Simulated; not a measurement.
**Relaxation of Nb2CS2**

The start is Nb2CS2, a crystal from a database, its volume scaled a little. Where does it settle when we relax the atoms in a fixed cell, and what is it like there?

All numbers below are computed with an electronic-structure code (DFT, PBEsol, no spin polarisation, plane waves, PAW).

## 1. The cell

The structure is trigonal, space group R-3m (No. 166). Conventional cell: a = 3.271 Å, b = 3.271 Å, c = 25.444 Å, α = 90.00°, β = 90.00°, γ = 120.00°. Nb (site symmetry 3m) is surrounded by 3 C at 2.15 Å and 3 S at 2.47 Å. S (site symmetry 3m) has 3 Nb at 2.47 Å as nearest neighbours. C (site symmetry -3m) has 6 Nb at 2.15 Å as nearest neighbours.

Symmetry-reduced, conventional setting; the input below types the cell that was run:

```cif
data_structure
_symmetry_space_group_name_H-M 'R-3m:H'
_symmetry_Int_Tables_number 166
_cell_length_a 3.2713
_cell_length_b 3.2713
_cell_length_c 25.4441
_cell_angle_alpha 90.000
_cell_angle_beta 90.000
_cell_angle_gamma 120.000
_cell_volume 235.81
loop_
_atom_site_label
_atom_site_type_symbol
_atom_site_symmetry_multiplicity
_atom_site_Wyckoff_symbol
_atom_site_fract_x
_atom_site_fract_y
_atom_site_fract_z
_atom_site_occupancy
Nb1 Nb 6 c 0.66667 0.33333 0.70733 1
S1 S 6 c 0.33333 0.66667 0.89667 1
C1 C 3 a 0.00000 0.00000 0.00000 1
```

It starts from an earlier solution of the starting cell (checkpoint.read).

## 2. The walk to rest

input.yaml

```yaml
crystal:
  lattice:
    - [1.635659, 2.833038, 0.0]
    - [-1.635659, 2.833038, 0.0]
    - [0.0, -1.888692, 8.481379]
  atoms:
    - { symbol: Nb, position: [0.374, 0.374, 0.122] }
    - { symbol: Nb, position: [0.626, 0.626, 0.878] }
    - { symbol: S, position: [0.23, 0.23, 0.69] }
    - { symbol: S, position: [0.77, 0.77, 0.31] }
    - { symbol: C, position: [0.0, 0.0, 0.0] }
  symmetry: { tolerance: 0.0003 }
kpoints:
  mp_grid: { grid: [6, 6, 6], shift: [0, 0, 0] }
magnetization:
  spin_polarized: false
scf:
  occupations: { method: fermi_dirac }
  lower_state_search: "off"
hamiltonian:
  pseudopotentials: { kind: paw }
  xc: pbesol
basis:
  ecutwfc: 420
  fft_grid_basis: typed
relax:
  max_steps: 60
output:
  forces: true
  stress: true
  eigenvalues: true
  bader: true
  populations: true
  elf: true
  write_potential: true
  volumetric_format: npy
  dos:
    e_range: [-12, 8]
    de: 0.05
    projected: { site_lists: { C: [C], Nb: [Nb], S: [S] } }
checkpoint:
  read: saved_state
```

The run is started by

```console
$ dft run input.yaml --threads 2 --pin off --max-ram 3584MiB --backend cpu --events-out ev --progress --plain --runs-dir out
```

The log of the run (excerpt; [...] marks lines left out):

```text
Warning: crystal.lattice misses the space group found at crystal.symmetry.tolerance 3.0e-4 in a digit that the deck types, which is why this is a warning: making the lattice exact moves one of its numbers by a whole unit of that number's last typed decimal, or more. The operation that it [...]
Warning: output.stress: scf.convergence.dr2_threshold = 1e-7 eV (the SCF's general default) is looser than the 5e-10 eV advised for a printed stress (1e-10 eV for each atom of the cell: 5). What an SCF threshold leaves in a stress goes as its square root, and in the free energy as the [...]
Warning: checkpoint.read: basis.xc_grid differs: saved 1, current 2 (points along each axis for each point of the dense box; where the key is left out runs that use forces, runs that use the stress, dielectric runs by a finite field, finite-displacement phonons, runs of [...]
Warning: RAYON_NUM_THREADS=2 ignored (pool sized by the plan → 2); use --threads N
[...]
Pseudopotentials: kind: paw
Pseudopotential: Nb, paw, valence charge 13, recommended cutoff 420 eV (normal), Nb.paw
Pseudopotential: S, paw, valence charge 6, recommended cutoff 420 eV (normal), S.paw
Pseudopotential: C, paw, valence charge 4, recommended cutoff 420 eV (normal), C.paw
Functional definition: PBEsol
[...]
Crystal: 5 atoms, lattice volume = 78.603 Å³
Basis set: ecut = 420 eV, 1565 PW (Γ), exchange–correlation on 48×48×120 points (8 copies of the dense FFT grid, shifted against one another)
Bands: 26, of which v1, the nominal top of the filled ones, is band 21 counted from 1 (20 counted from 0)
Symmetry: 12 space group operations
Space group: R-3m (ITA 166), of the structure as read, at distance tolerance 1.3e-3 Å
k-points: 32 of 216
[...]
SCF iter   1: F=—  HF=-11011.716853 eV  |F-HF|=—  |Δ(HF+E_count)|=         —  Δρ=1.26e-3  dr2=9.03e-3  ethr=2.58e-5  ⟨swp⟩=2.0  Hψ=5281  notcnv=0
[...]
relax step   1: F+E_penalty+E_count = -11011.71619037 eV  Δ(F+E_penalty+E_count) = +0.000e0 eV  max|allowed force component| = 3.358e0 eV/Å  Δτ_max = 0.0000 Å  (5 SCF iters, accepted)
[...]
SCF iter   6: F=-11012.265333 eV  HF=-11012.265339 eV  |F-HF|=5.53e-6  |Δ(HF+E_count)|=   3.26e-7  Δρ=5.15e-5  dr2=1.06e-5  ethr=1.20e-7  ⟨swp⟩=12.8  Hψ=7269  notcnv=0
[...]
```

## 3. The log goes on: semilocal partner

Output, continued (excerpt; [...] marks lines left out):

```text
relax step   2: F+E_penalty+E_count = -11012.26533299 eV  Δ(F+E_penalty+E_count) = -5.491e-1 eV  max|allowed force component| = 9.667e-1 eV/Å  Δτ_max = 0.1905 Å  (6 SCF iters, dr2 threshold 1.00e-4 eV, accepted)
[...]
relax step   4: F+E_penalty+E_count = -11012.30225495 eV  Δ(F+E_penalty+E_count) = -1.384e-4 eV  max|allowed force component| = 1.369e-2 eV/Å  Δτ_max = 0.0032 Å  (6 SCF iters, dr2 threshold 2.13e-7 eV, accepted)
[...]
relax step   5: F+E_penalty+E_count = -11012.30226897 eV  Δ(F+E_penalty+E_count) = -1.402e-5 eV  max|allowed force component| = 1.578e-4 eV/Å  Δτ_max = 0.0011 Å  (6 SCF iters, accepted)
SCF converged after 6 iterations
Free energy (F): -11012.302269 eV
[...]
E sigma→0 (E₀):  -11012.278038 eV
Entropy (-TS):   -0.048462 eV (-9.692 meV/atom)
Fermi energy:    12.321835 eV
[...]
--- Forces (eV/Å), atoms counted from 1 ---
[...]
  atoms:
    - { symbol: Nb, position: [0.3796616702251171, 0.3796616702251171, 0.13898501067535143] }
    - { symbol: Nb, position: [0.6203383297748829, 0.6203383297748829, 0.8610149893246485] }
    - { symbol: S, position: [0.2234227808473111, 0.2234227808473111, 0.6702683425419332] }
    - { symbol: S, position: [0.776577219152689, 0.776577219152689, 0.32973165745806665] }
    - { symbol: C, position: [-4.772441027116659e-20, -4.772441027116608e-20, -1.431732308134992e-19] }
--- Löwdin populations: 5 sites ---
  site symbol       q [e]
     0     Nb     12.4802
     1     Nb     12.4802
     2      S      6.0990
     3      S      6.0990
     4      C      4.6290
  spilling = 0.005063 (of n_electrons = 42.000000)
--- Bader charges: 5 sites ---
  site symbol  charge [e]  shift [e]
     0     Nb      1.6551     0.0016
     1     Nb      1.6550     0.0016
     2      S     -0.7745     0.0008
     3      S     -0.7745     0.0008
     4      C     -1.7611     0.0016
  estimated error of the sums over rays = 6.9e-4 e
```

Wall time 21 s (2 threads of Intel Xeon 6975P-C (Granite Rapids), shared host); peak memory 0.55 GiB.

Relaxation path:

```tsv
step	energy from step 1 (eV/cell)	largest force component (eV/Å)
1	0.0000	3.3578
2	-0.5491	0.9667
3	-0.5859	0.0584
4	-0.5861	0.0137
5	-0.5861	0.0002
```

Step 1 is the start.

The largest move, 0.17 Å, is shared by several atoms, S3 among them.

## 4. Total and projected density of states

Counts of states in windows (eV from the Fermi level; tetrahedra), total and projected:

```tsv
from	to	total	C p	Nb d	S p
-4.5	-4.0	2.65	0.83	1.10	0.59
-4.0	-3.5	2.38	0.55	0.92	0.79
-3.5	-3.0	1.74	0.14	0.60	0.90
-3.0	-2.5	1.97	0.10	0.59	1.15
-2.5	-2.0	2.40	0.10	0.76	1.42
-2.0	-1.5	1.33	0.09	0.36	0.79
-1.5	-1.0	0.87	0.08	0.32	0.44
-1.0	-0.5	1.06	0.10	0.43	0.47
-0.5	0.0	0.64	0.07	0.29	0.25
0.0	0.5	0.61	0.05	0.34	0.21
0.5	1.0	0.80	0.05	0.54	0.19
1.0	1.5	1.15	0.08	0.84	0.18
1.5	2.0	1.43	0.10	1.10	0.15
```

The bands computed are complete only to about 2.3 eV above the Fermi level.

## 5. Atomic charges

By element, from the tables in the log (a charge is positive for electrons lost): Löwdin charges also hold the electrons that the projection spills.

```tsv
element	atoms	Bader charge (e)	Bader volume (Å³)	Löwdin charge (e)
Nb	2	+1.66	11.7	+0.52
S	2	-0.77	21.9	-0.10
C	1	-1.76	11.4	-0.63
```

The Löwdin projection spills 0.5 % of the electrons and depends on the orbitals chosen; where it disagrees with Bader's partition, neither is an observable.

## 6. Fields in real space

Maps in the plane spanned by a and b at height 0.861 along c (axes of the input's cell), one cell: a runs left to right (10 points from zero), b bottom to top (10 points), 60° apart. These are the smooth PAW fields, not the true ones near the nuclei.

Valence density. Ten steps from '0' (0.18 e/Å³) to '9' (5.20 e/Å³), finer at the low end (step k begins (100^(k/10) - 1)/99 of the way up):
```
2224676322
1225899742
1125899973
2113799996
3001489997
3100147886
2000013554
1000001222
1100101122
2112332112
```

ELF. Ten even steps from '0' (0.11) to '9' (0.78):
```
6302675014
4304999811
1303973980
0110890395
0010299797
0011028996
0012100342
0111111000
3210001333
5300000146
```

Atoms within 0.2 Å of the plane, in fractions of a and b: Nb at (0.62, 0.62).

Along short contacts, where the density is least:

```tsv
contact	length (Å)	minimum at (fraction)	density (e/Å³)	ELF
Nb1–S4	2.487	0.47	0.504	0.30
```

## 7. Outcome

| quantity | value |
| --- | --- |
| moves | 4 |
| energy gained | 117.2 meV/atom |
| largest move | 0.17 Å (S) |
| space group (0.01 Å), before / after | R-3m / R-3m |
| pressure left in the fixed cell | -1.4 GPa |
| character | metal |
| density of states, mean within 0.25 eV of the Fermi level | 0.77 per eV per cell |
| Bader charges | Nb +1.66, S -0.77, C -1.76 e |

In the fixed cell the largest move of an atom is 0.17 Å; the energy fell by 117.2 meV per atom. The run held to 12 symmetry operations, so a lower structure without them is not ruled out. The cell is metallic; within 0.25 eV of the Fermi level the density of states averages 0.77 per eV per cell, mostly Nb d (53 %) and S p (36 %). By Bader's partition Nb gives up most (+1.66 e) and C takes most (-1.76 e).

Limits of this run: the k mesh is coarse for a cell without a gap; the SCF threshold is loose for a stress.
